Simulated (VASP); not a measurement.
# Self-consistent run: which plane-wave cutoff (eV) is enough?

VASP 6.6.1, self-consistent run. Wanted: energy within 2 meV/atom; forces within 0.01 eV/Å; stress within 0.2 GPa; levels at the zone centre within 0.01 eV.

For each material the setting was tightened step by step while the others stayed fixed. A value counts as enough if it and every tighter one keep the quantity within half of the tolerance of the tightest run.

| Material | Functional | Energy: plane-wave cutoff (eV) | Forces: plane-wave cutoff (eV) | Stress: plane-wave cutoff (eV) | Levels at the zone centre: plane-wave cutoff (eV) |
|---|---|---|---|---|---|
| KI (I4mm) | PBE | 260 | ≤ 210 | 340 | 260 |
| MgTe (Imm2) | PBEsol | 260 | ≤ 160 | 200 | ≤ 160 |
| MoTe₂ (P3m1) | r2SCAN | 370 | 370 | 430 | 240 |
| AlP (Imm2) | PBE | 380 | ≤ 200 | 330 | 290 |
| CdSe (Imm2) | PBE | 410 | ≤ 280 | 500 | 360 |
| PbTe (I4mm) | r2SCAN | 430 | ≤ 240 | 430 | ≤ 240 |
| CdSe (Imm2) | revPBE | 480 | 280 | 480 | 360 |
| CaO (I4mm) | LDA | 700 | ≤ 320 | > 700 | 460 |

A ≤ means that even the loosest run tried was enough; a > means that the value before the tightest run was still off, so the need isn't settled.

In 7 of the 8 series the energy asks for a tighter value than the forces, and in 1 both need the same.

Time and hardware: 8 timed runs behind this (inputs of 2 to 6 atoms) needed 5.1 min to 3.8 h of wall time each (median 26 min), on 1 to 2 MPI ranks of various AMD EPYC and Intel Xeon processors. The hosts were shared, so the times are rough.
